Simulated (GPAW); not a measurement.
Set up this calculation in GPAW 26.7.0, as an ASE script.

```
Task                : relaxation of cell and atoms
Functional          : PBEsol
Potentials or basis : PAW data sets generated in the run's folder for this functional
Cutoff              : 800 eV
Basis               : pw
k mesh              : 7 × 7 × 6
Occupations         : fermi-dirac, width 0.05 eV
Spin                : no spin polarisation
Target pressure     : 30 GPa
Maxiter             : 150
Optimizer           : BFGS
Fmax                : 0.02 eV/Å
Max steps           : 60
Target pressure     : 30 GPa
Convergence         : density=1e-05 forces=0.0001
```

Crystal: ZrB2.

```
CELL_PARAMETERS angstrom
3.17000 0.00000 0.00000
-1.58500 2.74530 0.00000
0.00000 0.00000 3.53300
ATOMIC_POSITIONS crystal
Zr 0.00000 0.00000 0.00000
B 0.66667 0.33333 0.50000
B 0.33333 0.66667 0.50000
```

One way to write it, as run:

run.py

```python
from ase import Atoms
from ase.filters import FrechetCellFilter
from ase.io import write
from ase.optimize import BFGS
from ase.units import GPa
from gpaw import GPAW, PW, setup_paths

setup_paths.insert(0, '.')

atoms = Atoms(['Zr', 'B', 'B'],
              cell=[[3.17, 0.0, 0.0],
                    [-1.585, 2.74530053, 0.0],
                    [0.0, 0.0, 3.533]],
              scaled_positions=[[0.0, 0.0, 0.0],
                                [0.6666666667, 0.3333333333, 0.5],
                                [0.3333333333, 0.6666666667, 0.5]],
              pbc=True)

calc = GPAW(mode=PW(800),
            xc='PBEsol',
            kpts={'size': (7, 7, 6), 'gamma': True},
            occupations={'name': 'fermi-dirac', 'width': 0.05},
            nbands=20,
            convergence={'density': 1e-05, 'forces': 0.0001},
            maxiter=150,
            txt='gpaw.txt')
atoms.calc = calc
opt = BFGS(FrechetCellFilter(atoms, scalar_pressure=30 * GPa), trajectory='relax.traj', logfile='-')
done = opt.run(fmax=0.02, steps=60)
calc.write('gs.gpw')
write('result.traj', atoms)
print('Converged:', done)
print('Cell:', atoms.cell.cellpar().round(4))
print('Volume:', round(atoms.get_volume(), 4))
print(atoms.get_scaled_positions().round(5))
```

Potentials or basis: PAW data sets generated in the run's folder for this functional, pw.

Command:

```console
$ gpaw-setup -f PBEsol B Zr
$ OMP_NUM_THREADS=1 python run.py
```

It gave:

```
Relaxed volume                                         : 9.10 Å³/atom
Relaxed cell                                           : a = 3.056 Å, b = 3.056 Å, c = 3.374 Å, α = 90.00°, β = 90.00°, γ = 120.00°
Space group after relaxing (to 0.05 Å)                 : P6/mmm (No. 191)
Energy change on relaxing (the enthalpy is what falls) : +79.9 meV/atom
Ionic steps                                            : 6
Pressure after relaxing                                : 30.0 GPa
Band gap on the k mesh                                 : none (metal or under the smearing width)
```

Caveat: the real-space grid changes only in steps as the cell moves.

Run time: 84 s on 1 thread of Arm Neoverse V1, on a shared host, peak memory 0.23 GiB.
